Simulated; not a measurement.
**Equation of state of YbAs**

```cif
data_structure
_symmetry_space_group_name_H-M 'P 1'
_symmetry_Int_Tables_number 1
_cell_length_a 4.2216
_cell_length_b 4.2216
_cell_length_c 4.2216
_cell_angle_alpha 60.000
_cell_angle_beta 60.000
_cell_angle_gamma 60.000
_cell_volume 53.20
loop_
_atom_site_label
_atom_site_type_symbol
_atom_site_fract_x
_atom_site_fract_y
_atom_site_fract_z
_atom_site_occupancy
Yb1 Yb 0.50000 0.50000 0.50000 1
As1 As 0.00000 0.00000 0.00000 1
```

The runs use the primitive cell with vectors (0.000, 2.985, 2.985), (2.985, 0.000, 2.985), (2.985, 2.985, 0.000) Å, to which the k mesh refers.

The cell is the one relaxed in the Materials Project (mp-600), not relaxed further here; entries there can be hypothetical.

Where the f shell is localised, expect the real compound to differ from this run without U.

Spin–orbit coupling is left out, though it moves levels of the heavy atoms by tenths of an eV or more.

Methods: DFT, r2SCAN, all-electron LAPW, scalar-relativistic; DFT, r2SCAN, PAW with the program's default frozen-core files, scalar-relativistic.

For LAPW: a Γ-centred 11×11×11 k mesh, Fermi–Dirac smearing of 0.05 eV, basis error target 1 meV/atom, no spin polarisation. PAW takes a cutoff of 500 eV at this cell (files made with PBE, cores remade for this functional). The runs share mesh, smearing and spin set-up. Plane-wave (PAW) pressures include the program's estimate of the Pulay term.

The cell above is scaled evenly, with fractional coordinates and shape held.

| V/V(cell) | V (Å³/atom) | P, LAPW (GPa) | P, PAW (GPa) |
| --- | --- | --- | --- |
| 0.9600 | 25.536 | -3.40 | -3.39 |
| 0.9800 | 26.068 | ? | ? |
| 1.0000 | 26.600 | -5.26 | -5.25 |
| 1.0200 | 27.132 | -6.03 | -6.03 |
| 1.0400 | 27.664 | -6.73 | -6.73 |

Question: Fill in the row V/V(cell) = 0.9800.

Answer: P, LAPW (GPa) = -4.38, P, PAW (GPa) = -4.38.

Run times: 10 timed runs behind this (inputs of 2 atoms) took 16 to 41 s of wall time each (median 31 s), on one thread (processor not recorded). The program was a development build.
